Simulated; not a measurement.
Write the native input for the program that does the following.

| Item | Value |
| --- | --- |
| Task | single point |
| Functional | PBEsol |
| Potentials or basis | built-in PAW |
| Cutoff | 420 eV (not typed: the program's choice for these potentials) |
| k mesh | 8 × 8 × 6 |
| Occupations | fermi-dirac, width 0.05 eV |
| Spin | collinear spin, ferromagnetic start |
| Starting moments | [0.0, 4.0] μB |
| Fixed moment | 4 μB |

Crystal: MnPt.

```
CELL_PARAMETERS angstrom
2.83000 0.00000 0.00000
0.00000 2.83000 0.00000
0.00000 0.00000 3.66000
ATOMIC_POSITIONS crystal
Pt 0.50000 0.50000 0.50000
Mn 0.00000 0.00000 0.00000
```

The input as run:

input.yaml

```yaml
crystal:
  lattice:
    - [2.83, 0.0, 0.0]
    - [0.0, 2.83, 0.0]
    - [0.0, 0.0, 3.66]
  atoms:
    - { symbol: Pt, position: [0.5, 0.5, 0.5] }
    - { symbol: Mn, position: [0.0, 0.0, 0.0], spin: 4.0 }
hamiltonian:
  xc: pbesol
  pseudopotentials: { kind: paw }
magnetization:
  spin_polarized: true
  initial_magnetization: 4.0
  spin_locking: { lock_magnetization: hard }
kpoints:
  mp_grid: { grid: [8, 8, 6] }
scf:
  occupations: { method: fermi_dirac, width: 0.05 }
  lower_state_search: "off"
output:
  forces: true
  stress: true
  eigenvalues: true
```

Potentials or basis: built-in PAW.

The run is started by

```bash
$ dft run input.yaml --threads 2 --pin off --max-ram 5632MiB --backend cpu --events-out ev --progress --plain --runs-dir out
```

It gave:

| Item | Value |
| --- | --- |
| Pressure | -6.0 GPa |
| Net moment | 4.00 μB per cell |
| Absolute moment | 4.09 μB per cell |
| Site moments | Pt +0.32; Mn +3.60 μB |

Caveat: the total moment is fixed, so each spin has its own Fermi level; the PAW data sets come from PBE, with cores solved anew for the run's functional, which leaves a small shift of forces and pressure; the thresholds are loose for stress.

It took 4.1 s on 2 threads of Arm Neoverse V1, on a shared host, peak memory 0.34 GiB.
